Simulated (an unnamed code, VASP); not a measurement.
## MnO (Manganosite) in two plane-wave programs

Wanted: the spread between two codes on one cell, functional and k mesh. The cell is taken from a series of runs on this material, whose earlier steps may have relaxed, scaled, displaced or heated it; both programs get it as it stands.

Calculated with the unnamed code; plane waves, with VASP 6.6.1 beside it; PBE with D3(BJ), DFT+U.

## (1) The structure

Symmetry: R-3m, No. 166, trigonal system. The conventional cell has a = 3.182 Å, b = 3.182 Å, c = 7.626 Å, α = 90.00°, β = 90.00°, γ = 120.00°. Mn has 6 O at 2.23 Å nearest. Nearest to O lie 6 Mn at 2.23 Å. Farther neighbours and most contacts between anions are not listed.

## (2) the unnamed code: zone-centre phonons, PBE with D3(BJ), DFT+U

The unnamed code runs on its PAW soft_1 files.

Second derivatives magnify differences that forces hide, and they need a tight electronic threshold.

The input, input.yaml:

```yaml
crystal:
  lattice:
    - [2.2498256771, 0.0, -2.2498256771]
    - [2.2498256771, -2.2498256771, 0.0]
    - [-2.1854261047, -2.1854261047, -4.4352517817]
  atoms:
    - { symbol: Mn, position: [0.0, 0.5, 0.5], spin: -4.67 }
    - { symbol: Mn, position: [0.0, 0.0, 0.0], spin: 4.67 }
    - { symbol: O, position: [0.5, 0.25, 0.75] }
    - { symbol: O, position: [0.5, 0.75, 0.25] }
kpoints:
  mp_grid: { grid: [12, 12, 12] }
hamiltonian:
  xc: pbe
  dispersion: d3bj
  hubbard:
    sites: [{ species: Mn, l: d, u_eff: 3.9 }]
    projectors: ortho-atomic
  pseudopotentials: { kind: paw, paw: { folder: soft_1 } }
scf:
  occupations: { method: gaussian, width: 0.02 }
  convergence: { dr2_threshold: 1.0e-10 }
output:
  eigenvalues: true
  populations: true
magnetization:
  spin_polarized: true
phonons:
  method: dfpt
  dielectric: true
  rigid_motions: translations
```

Launch:

```sh
$ dft run input.yaml --threads 4 --pin off --max-ram 16384MiB --backend cpu --events-out ev --progress --plain --runs-dir out
```

Numbers of over 12 decimals in the logs are rounded to 6 here.

The program printed:

```text
Engine: dft, aarch64-unknown-linux-gnu
Pseudopotentials: kind: paw
Pseudopotential: Mn, paw, valence charge 15, recommended cutoff 420 eV (normal), soft_1/Mn.paw
Pseudopotential: O, paw, valence charge 6, recommended cutoff 420 eV (normal), soft_1/O.paw
Functional definition: PBE
  parameter kappa = 0.804
  parameter beta = 0.066725
  exchange = pbe_x(kappa = kappa, mu = beta*pi^2/3)
  correlation = pbe_c(beta = beta)
Crystal: 4 atoms, lattice volume = 44.574 Å³
Basis set: ecut = 420 eV, 857 PW (Γ), exchange–correlation on 80×80×80 points (8 copies of the dense FFT grid, shifted against one another)
Bands: 31, of which v1, the nominal top of the filled ones, is band 21 counted from 1 (20 counted from 0)
Symmetry: 12 space group operations
Space group: R-3m (ITA 166), of the structure as read, at distance tolerance 3.5e-5 Å
Magnetic group: BNS 166.102 (UNI 1332), of the structure as read, at distance tolerance 3.5e-5 Å
k-points: 189 of 1728
Non-local potential: Mn, projectors of the file, l = 0: 3, l = 1: 2, l = 2: 3, l = 3: 1
Non-local potential: O, projectors of the file, l = 0: 2, l = 1: 2, l = 2: 1
PAW form: soft (Blöchl's): semilocal exchange-correlation on the pseudo side does not see the compensation charge
PAW one-centre angular grid: Mn, 590 points (default); XC on 64 Gauss nodes
PAW one-centre angular grid: O, 110 points (default); XC on 64 Gauss nodes
Initial density: superposition of atomic densities (chi_scale 0.1, normalization cell, long waves kept (reshape's long-wave potential 0.00 eV rms))
Starting moments: Σ|m| = 9.34 μB on 2 of 4 sites
Starting magnetic order: antiferromagnet; a translation exchanges its spin sublattices: spin-degenerate at every k-point
Initial wavefunctions: pseudopotential atomic-orbital guess
Functional: x = pbe(κ = 0.804, μ = 0.219515), c = pbe(β = 0.066725)
SCF 1 converged in 12 iterations: F = -8932.442665 eV  dr2 = 5.84e-12
  greatest PAW one-centre occupation: 1.001 electrons in one spin orbital (limit 2), on the Mn atom at site 1 (counted from 0), in its partial waves of l = 1
a single point of the input's cell can leave the moments in the input for a lower state (scf.lower_state_search): this run first made a single point of its cell. This run's own SCFs start from the density of the state that the single point found, with the moments in the input. The single point stayed on the moments in the input.
k-points: 476 of 1728 (irreducible under 2 space group operations, time reversal used)
Initial density: read from a saved state, or passed on in memory by an earlier SCF of this step, an earlier step, the calling program or the single point that the run made first
Stability of the state it starts from, as read at its close in the collinear treatment: not read negative (Ritz values of 1 − χ₀K, real part plus size of imaginary part, from 0.85 to 0.98, by its mixing steps under the symmetry group of the SCF that read it); its run was given moments
Starting moments: Σ|m| = 9.34 μB on 2 of 4 sites; this step starts from the density that it was given
iter 1 solved again at ethr=3.11e-9 eV; its pass at ethr=3.10e-3 eV (dr2=1.31e-6 eV) is discarded
SCF iter   1: F=—  HF=-8932.442665 eV  |F-HF|=—  |Δ(HF+E_count)|=         —  Δρ=3.73e-7 (↑3.73e-7 ↓3.73e-7)  dr2=1.84e-10  dr2_m=1.37e-11  M=0.000 μB ∫|m|=9.464 μB  β_m=0.30  ethr=3.11e-9  ⟨swp⟩=4.0  Hψ=101006  notcnv=0
preconditioner: auto → none  [insulator: Δε(μ)=1.695 eV  Ē_g=12.637 eV  σ=0.020 eV  W_gap=1.00  n_scr=16 (ndim 8)  ℏωp=28.4 eV  f_vac=0.000  D(μ)=0.00/eV (n_scr^D=0)  ε∞_Penn≈6.0]
SCF iter   2: F=—  HF=-8932.442665 eV  |F-HF|=—  |Δ(HF+E_count)|=   7.95e-9  Δρ=4.18e-7 (↑4.18e-7 ↓4.18e-7)  dr2=2.19e-10  dr2_m=7.54e-12  M=0.000 μB ∫|m|=9.464 μB  β_m=0.30  ethr=1.00e-12  ⟨swp⟩=3.4  Hψ=28311  notcnv=0
SCF iter   3: F=-8932.442665 eV  HF=-8932.442665 eV  |F-HF|=2.91e-11  |Δ(HF+E_count)|=  3.82e-11  Δρ=2.12e-7 (↑2.12e-7 ↓2.12e-7)  dr2=4.31e-11  dr2_m=5.10e-12  M=0.000 μB ∫|m|=9.464 μB  ethr=1.00e-12  ⟨swp⟩=4.0  Hψ=55609  notcnv=0
[...]
SCF iter   2: F=—  HF=-8932.435297 eV  |F-HF|=—  |Δ(HF+E_count)|=   8.68e-6  Δρ=1.52e-4 (↑1.52e-4 ↓1.52e-4)  dr2=8.68e-6  dr2_m=1.79e-6  M=0.000 μB ∫|m|=9.463 μB  β_m=0.57  ethr=2.95e-8
SCF iter   3: F=—  HF=-8932.435312 eV  |F-HF|=—  |Δ(HF+E_count)|=   1.50e-5  Δρ=9.94e-5 (↑9.94e-5 ↓9.94e-5)  dr2=1.34e-5  dr2_m=4.41e-8  M=0.000 μB ∫|m|=9.463 μB  β_m=0.45  ethr=2.07e-8
SCF iter   4: F=—  HF=-8932.435309 eV  |F-HF|=—  |Δ(HF+E_count)|=   3.23e-6  Δρ=1.12e-5 (↑1.12e-5 ↓1.12e-5)  dr2=8.26e-8  dr2_m=5.78e-9  M=0.000 μB ∫|m|=9.463 μB  β_m=0.45  ethr=2.07e-8
SCF iter   5: F=—  HF=-8932.435309 eV  |F-HF|=—  |Δ(HF+E_count)|=   2.97e-8  Δρ=4.21e-6 (↑4.21e-6 ↓4.21e-6)  dr2=8.32e-9  dr2_m=1.48e-9  M=0.000 μB ∫|m|=9.463 μB  β_m=0.65  ethr=1.97e-10
SCF iter   6: F=-8932.435309 eV  HF=-8932.435309 eV  |F-HF|=2.91e-11  |Δ(HF+E_count)|=   9.63e-9  Δρ=1.80e-7 (↑1.80e-7 ↓1.80e-7)  dr2=8.83e-12  dr2_m=9.41e-12  M=0.000 μB ∫|m|=9.463 μB  ethr=1.98e-11
WARN: dispersion: an atom stands within reach of a switch of its C6 between two reference coordination numbers of its element: through that C6 alone, e_disp changes by 0.025 eV or more while the distances to its neighbours run over a stretch of 0.05 Å that contains this geometry (sites counted from 0 in the run's list of atoms or, in a supercell that it derives, in that cell's: here a list of 4) — site 0 (Mn): coordination number 5.520 (about 4.58 to 6.46 with every neighbour 0.05 Å farther or nearer), switch near 5.763 between the references 1.641 (weight 1.00) and 9.885 (weight 0.00), e_disp changing by some 0.25 eV; [rest of the remark cut]
SCF 1 converged in 6 iterations: F = -8932.435309 eV  dr2 = 8.83e-12
DFPT response loops at Γ: preconditioner auto → Resta (q_TF=auto, 2.701 Å⁻¹)  ε∞=5.7 (no band partly filled); β = 1.00, the filter's whole step (`scf.mixing.beta` (0.30) is not read by the response loops at its default; to damp them type it under 1.00, their step now; it binds the ground state too); Broyden in place of MSR1
SCF converged after 3 iterations
Magnetization: 0.0000 μB (21.0000 up, 21.0000 down)
Absolute magnetization: 9.4659 μB (∫|ρ↑−ρ↓|, with the PAW one-centre terms)
Spin contamination: 4.9314 ħ² per cell (⟨S²⟩ above its minimum at these occupations)
Per-site moments (μB) at R_I (Å): [(-4.247912, 0.921460), (4.247912, 0.921460), (4.558059583895151e-17, 0.921460), (-3.5943932573588137e-17, 0.921460)]
Free energy (F): -8932.442665 eV
Harris-Foulkes:  -8932.442665 eV  (|F-HF|=2.91e-11)
Internal energy: -8932.442665 eV  (E = F + TS)
E sigma→0 (E₀):  -8932.442665 eV
Fermi energy:    12.319650 eV
--- Per-component energies (eV) ---
  E_band       = -527.220259
  E_kinetic    = 961.225647
  E_local      = -4944.662932  (includes V_loc(G=0)·N_el)
  E_nonlocal   = 1045.699679
  E_hartree    = 1843.907261
  E_xc         = -356.122065
  E_vxc        = -454.518479  (∫ρ·V_xc dr)
  E_hubbard    = 1.155707  (on-site DFT+U / exact-exchange correction)
  E_vhub       = -18.253411  (the Hubbard potential's part of the band-sum identity)
  E_paw        = -2992.828365  (= ΣΔE_a)
  E_vpaw       = -804.527033  (= ΣTr[D̂ρ^β])
  E_aug_tail   = 0.001775  (compensation charges beyond the density's cutoff)
  E_ewald      = -4489.603279
  E_disp       = -1.216094  (pairwise vdW)
  E_smearing   = -0.000000  (= −TS)
  E_closure    = -0.000000  (closes the sum)
  Σ components = -8932.442665   (vs F -8932.442665, Δ=0.00e0)
--- Band table (eV; the first three rows and the last of 952) ---
  k-point 0 ↑: bands = [... 17 lower, 9.8080, 9.9376, 10.8493, 10.8493, 13.1670, 16.1986, 16.2307, 16.2307, ... 6 higher]
  k-point 1 ↑: bands = [... 17 lower, 9.7449, 9.8307, 10.9104, 10.9104, 13.3067, 16.1487, 16.2265, 16.2265, ... 6 higher]
  k-point 2 ↑: bands = [... 17 lower, 9.5967, 9.5967, 11.0525, 11.0525, 13.6672, 16.0310, 16.2148, 16.2148, ... 6 higher]
  k-point 475 ↓: bands = [... 17 lower, 8.8886, 9.1712, 11.0757, 11.1917, 15.5119, 16.9033, 17.0016, 17.0578, ... 6 higher]
Occupation matrices written to <dir>
--- Phonons (Γ-DFPT): 3 representative perturbations + reference, on 476 of 1728 k-points (Σ response iterations 36) ---
  k mesh reduced under 2 symmetry operations, with k and −k counted as one. Each operation leaves every solved perturbation unchanged. A smaller set is not considered because the run has a Hubbard term
  ASR residual: 2.884e-4 → 0.000e0 eV/Å²; symmetrization residual: 5.625e-8 eV/Å²
  pairwise dispersion correction: d3bj (s6 = 1.0, s8 = 0.7875, a1 = 0.4289, a2_bohr = 4.4407), with the weights of each atom's references fixed at the reference crystal's, and the forces and stress that the weights' published response gives there kept as a pressure on the atom's counted neighbours (hamiltonian.dispersion)
  ASR residual per site (eV/Å²): 8.04e-5 8.04e-5 2.88e-4 2.88e-4
  Γ frequencies (cm⁻¹): 0.00 0.00 0.00 136.76 136.76 242.20 242.20 246.86 246.86 277.61 293.02 479.49
  ε∞ (high-frequency dielectric tensor):
        5.109098    -0.023018    -0.023018
       -0.023018     5.109098    -0.023018
       -0.023018    -0.023018     5.109098
  ε⁰ (static dielectric tensor: ions relaxed, cell fixed):
       21.455128    -2.019217    -2.019217
       -2.019217    21.455128    -2.019217
       -2.019217    -2.019217    21.455128
  ε⁰ − ε∞ (ionic part):
       16.346029    -1.996199    -1.996199
       -1.996199    16.346029    -1.996199
       -1.996199    -1.996199    16.346029
  softest optical mode at Γ: 136.76 cm⁻¹; the repairs (sum rule, projections) moved no ω² at Γ by more than (2.22 cm⁻¹)²
  Born effective charges Z* (e; rows j = field, columns β = displacement):
    site 0:
         2.40874   -0.04862   -0.04862
        -0.04862    2.40874   -0.04862
        -0.04862   -0.04862    2.40874
    site 1:
         2.40874   -0.04862   -0.04862
        -0.04862    2.40874   -0.04862
        -0.04862   -0.04862    2.40874
    site 2:
        -2.40874    0.04862    0.04862
         0.04862   -2.40874    0.04862
         0.04862    0.04862   -2.40874
    site 3:
        -2.40874    0.04862    0.04862
         0.04862   -2.40874    0.04862
         0.04862    0.04862   -2.40874
  Z* charge neutrality: 1.936e-3 e pre-enforcement
  solved inside a basis spanned on kpoints, on 12×12×12 k-points, its susceptibility summed on 18×16×12: ε∞ is read to err by 1.3e-2, Z* by 1.6e-2 e (field_mesh: kpoints solves on kpoints); Z* is corrected for what the basis lacks
  optical modes at Γ without the LO–TO term, one row a degenerate level:
      ω (cm⁻¹)  modes    IR ((D/Å)²/amu)
        136.76      2             0.0000
        242.20      2            44.9745
        246.86      2             0.0000
[...]
optical modes at Γ + LO–TO along q̂ = [1.0000, 0.0000, 0.0000]:
      ω (cm⁻¹)  modes    IR ((D/Å)²/amu)
[...]
optical modes at Γ + LO–TO along q̂ = [0.0000, 1.0000, 0.0000]:
      ω (cm⁻¹)  modes    IR ((D/Å)²/amu)
[...]
516.91      1            21.5875
  optical modes at Γ + LO–TO along q̂ = [0.0000, 0.0000, 1.0000]:
      ω (cm⁻¹)  modes    IR ((D/Å)²/amu)
        136.76      2             0.0000
        242.20      1            22.4872
        246.86      2             0.0000
        266.56      1            20.7966
        293.02      1             0.0000
        479.49      1             0.0000
        516.91      1            21.5875
--- Löwdin populations: 4 sites ---
  site symbol       q [e]    m [muB]
     0     Mn     13.7485    -4.7099
     1     Mn     13.7485     4.7099
     2      O      7.1179    -0.0000
     3      O      7.1179    -0.0000
  spilling = 0.006362 (of n_electrons = 42.000000)
```

Wall time 13 min (4 threads of Arm Neoverse V1, shared host); peak memory 6.1 GiB.

(Part 1 of 2 ends here.)

[Lines on the potential files, build, host, timing and source positions are cut from VASP's logs without a mark.]

[Logs are printed without paths, hosts, clocks, repeated set-up lines and the standing remarks that a program may print on its own settings, such as how far it seeks lower states.]

[Hosts, paths, dates, database ids (printed as entryN), source tags and the programs' standing remarks are cut or masked in the printed files.]

[VASP runs that did not converge can be left out without a line of their own.]
